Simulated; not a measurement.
**As in place of P: CdGeP2 and CdGeAs2**

Method: DFT PBE, scalar-relativistic, plane waves, PAW. All cells share a 420 eV cutoff and Γ-centred k meshes spaced at most about 0.3 Å⁻¹ (2π included). No spin polarisation.

Formation energies are uncorrected and refer to the elements' standard structures at the same level. The references include black phosphorus.

CdGeP2 in the chalcopyrite type (I-42d (No. 122); Materials Project, matches COD) has a = 5.805 Å, c = 10.964 Å, 23.09 Å³/atom, shortest distance 2.36 Å (Ge–P), formation energy -0.125 eV/atom, a gap of 0.63 eV on its mesh:

```
Cd Ge P
1.0
    -2.90233    2.90233    5.48179
     2.90233   -2.90233    5.48179
     2.90233    2.90233   -5.48179
Cd Ge P
2 2 4
Direct
  0.75000 0.25000 0.50000
  0.00000 0.00000 0.00000
  0.50000 0.50000 0.00000
  0.25000 0.75000 0.50000
  0.87500 0.84336 0.46836
  0.15664 0.62500 0.03164
  0.37500 0.40664 0.53164
  0.59336 0.12500 0.96836
```

**Question.** Predict cell, gap and energy of CdGeAs2 in the same type.

**Answer.** CdGeAs2 (Materials Project) has a = 6.052 Å, c = 11.469 Å, 26.26 Å³/atom, shortest distance 2.48 Å (Ge–As), formation energy -0.098 eV/atom, a gap of 0.12 eV on its mesh. The volume per atom changes by +13.7 % and the formation energy by +0.026 eV/atom (from unrounded values). The gap narrows by 0.51 eV. The covalent radius goes from 1.07 Å (P) to 1.19 Å (As), a change of +0.12 Å, and the nearest contact of that site goes from 2.36 Å (P–Ge) to 2.48 Å (As–Ge); the electronegativity goes from 2.19 to 2.18.

```yaml
crystal:
  lattice:
    - [-3.02618, 3.02618, 5.73435]
    - [3.02618, -3.02618, 5.73435]
    - [3.02618, 3.02618, -5.73435]
  atoms:
    - { symbol: Cd, position: [0.25000, 0.75000, 0.50000] }
    - { symbol: Cd, position: [0.50000, 0.50000, 0.00000] }
    - { symbol: Ge, position: [0.00000, 0.00000, 0.00000] }
    - { symbol: Ge, position: [0.75000, 0.25000, 0.50000] }
    - { symbol: As, position: [0.87500, 0.34830, 0.97330] }
    - { symbol: As, position: [0.65170, 0.62500, 0.52670] }
    - { symbol: As, position: [0.37500, 0.90170, 0.02670] }
    - { symbol: As, position: [0.09830, 0.12500, 0.47330] }
```

Kohn–Sham gaps at this level usually fall short of measured ones. The reference forms of As and P are held partly by dispersion forces, which this level lacks. Small gaps are read on the mesh alone, which can miss the band edge. A negative formation energy doesn't yet make a cell stable against other compositions.
